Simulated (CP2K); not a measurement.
# CuO (Tenorite) under changes of volume

One of the cells (10.163 Å³/atom); the others are scaled copies at fixed shape and fractional positions:

```xyz
4
Lattice="2.9040 0.0000 0.0000 0.8821 2.7668 0.0000 -0.6948 -0.5077 5.0594" Properties=species:S:1:pos:R:3 pbc="T T T"
Cu    1.0981   -0.2450    2.5297
Cu    0.4475    1.3745    0.0000
O     1.1582    1.1982    3.8133
O     1.8409    0.9934    1.2836
```

```yaml
Program: CP2K 2026.2
Functional: PBEsol
Potentials_or_basis: POTENTIAL_UZH Cu GTH-PBE-q11, O GTH-PBE-q6; TZVP-MOLOPT-PBE-GTH basis
Density_cutoff: 8163 eV
k_mesh: 10 × 10 × 5
Occupations: fermi-dirac, width 0.05 eV
Spin: no spin polarisation
```

```csv
volume (Å³/atom),energy over the lowest point (meV/atom),pressure (GPa)
9.553,28.52,14.6
9.756,13.24,9.6
9.959,?,?
10.163,0.00,1.2
10.366,1.01,-2.4
10.569,6.17,-5.6
10.772,15.14,-8.4
```

**Question.** What does the run at 9.959 Å³/atom give?

**Answer.** Energy over the lowest point 3.94 meV/atom; pressure 5.2 GPa.

Worked out: A Birch-Murnaghan fit of order 3 (a polynomial in V^(-2/3)) to the other rows has its minimum at 10.22 Å³/atom with B0 = V·E''(V) = 184 GPa and B' = 4.9 at fixed shape and positions, which overstates the stiffness. It gives 3.94 meV/atom at 9.959 Å³/atom, against the run's 3.94, and -dE/dV = 5.1 GPa, against 5.2.

Energies are extrapolated to zero smearing.

Caveats: the potentials were made for another functional, which shifts forces and pressure; the basis of atomic orbitals isn't converged, which shifts pressures, moduli and gaps; the run has no spin polarisation.

Timing: 7 timed runs behind this (PBEsol single point; inputs of 4 atoms) took 60 s to 1.8 min of wall time each (median 70 s), on 4 MPI ranks of Arm Neoverse V1. Launch command: `OMP_NUM_THREADS=1 mpirun -n 4 cp2k.psmp -i cuo_eos.inp -o cuo_eos.out`. The hosts were shared with other jobs.
